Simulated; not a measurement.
# HfS3: the change of energy change and pressure with amplitude

Results calculated with an electronic-structure code, not measured. A normal mode of the cell frozen into a crystal at growing amplitude, by plane-wave density functional theory with PAW datasets, free energies less that of the undisturbed cell, pressure positive in compression; scalar-relativistic.

The cell before atoms are moved (space group P2_1/m, No. 11):
```
CELL_PARAMETERS angstrom
5.05470 0.00000 0.02460
0.00000 3.58010 0.00000
-1.14370 0.00000 8.82540
ATOMIC_POSITIONS crystal
Hf 0.28380 0.75000 0.65640
Hf 0.71620 0.25000 0.34360
S 0.88150 0.75000 0.16600
S 0.11850 0.25000 0.83400
S 0.23790 0.25000 0.44530
S 0.76210 0.75000 0.55470
S 0.53220 0.25000 0.82990
S 0.46780 0.75000 0.17010
```

Settings of every row: functional PBE; dispersion D3(BJ); spin none; wave cutoff 420 eV; k mesh 6x8x4; occupations gaussian; smearing width 0.05 eV; k shift 0x0x0; start relaxed.

Atom:
```csv
element,mode x (displacement for amplitude 1),mode y (displacement for amplitude 1),mode z (displacement for amplitude 1)
Hf,0.687,0,0.0264
Hf,-0.687,0,-0.0264
S,-0.9666,0,-0.2564
S,0.9666,0,0.2564
S,-0.2785,0,0.0172
S,0.2785,0,-0.0172
S,0.9689,0,-0.2044
S,-0.9689,0,0.2044
```

Limits: no spin-orbit coupling, which can matter with elements this heavy; the cell comes from a prototype or a list of computed structures and needn't be the stable phase.

```csv
row,amplitude (Å of the largest displacement),energy change (meV a cell),pressure (GPa),force along mode (eV/Å)
1,-0.3,260.5,0.464,1.7369
2,-0.225,146.6,0.295,1.3018
3,-0.15,?,?,?
4,-0.075,16.3,0.058,0.4346
5,0,0,-0.01,0.0014
6,0.075,16.1,-0.043,-0.4305
7,0.15,64.5,-0.042,-0.8589
8,0.225,144.8,-0.008,-1.2823
9,0.2625,196.8,0.022,-1.4918
10,0.3,256.7,0.059,-1.7
```

Question: what energy change and pressure should row 3 give?

Worked fit of energy change. Take t = amplitude, in Å of the largest displacement. The shown rows have t = -0.3, -0.225, -0.075, 0, 0.075, 0.15, 0.225, 0.2625, 0.3. Least squares give energy change = 0.18 − 5.08 × t + 2872.6 × t² meV a cell; a straight line predicts inner rows, each left out in turn, worse (root mean square 96 against 0.37 meV a cell). The rows lie off it by 0.3, -0.1, -0.4, -0.2, 0.1, 0.4, 0.3, 0.0, -0.5 (root mean square 0.3 meV a cell). The withheld row has t = -0.15, so the fit gives 0.18 − 5.08 × (-0.15) + 2872.6 × (-0.15)² = 65.6 meV a cell.

The calculation gave 65.2 meV a cell. The fit lies 0.4 meV a cell (0.15 % of the column's range) above it; its largest miss of a shown row is 0.5 meV a cell.

Worked fit of pressure. Take t = amplitude, in Å of the largest displacement. The shown rows have t = -0.3, -0.225, -0.075, 0, 0.075, 0.15, 0.225, 0.2625, 0.3. Least squares give pressure = −0.0094 − 0.6736 × t + 3.014 × t² GPa; a straight line predicts inner rows, each left out in turn, worse (root mean square 0.1 against 0.00055 GPa). The rows lie off it by 0.000, 0.000, 0.000, -0.001, 0.000, 0.001, 0.000, 0.001, -0.001. The withheld row has t = -0.15, so the fit gives −0.0094 − 0.6736 × (-0.15) + 3.014 × (-0.15)² = 0.159 GPa.

The calculation gave 0.159 GPa. The fit meets it to the printed digit.

The other values of row 3: force along mode 0.8681 eV/Å.
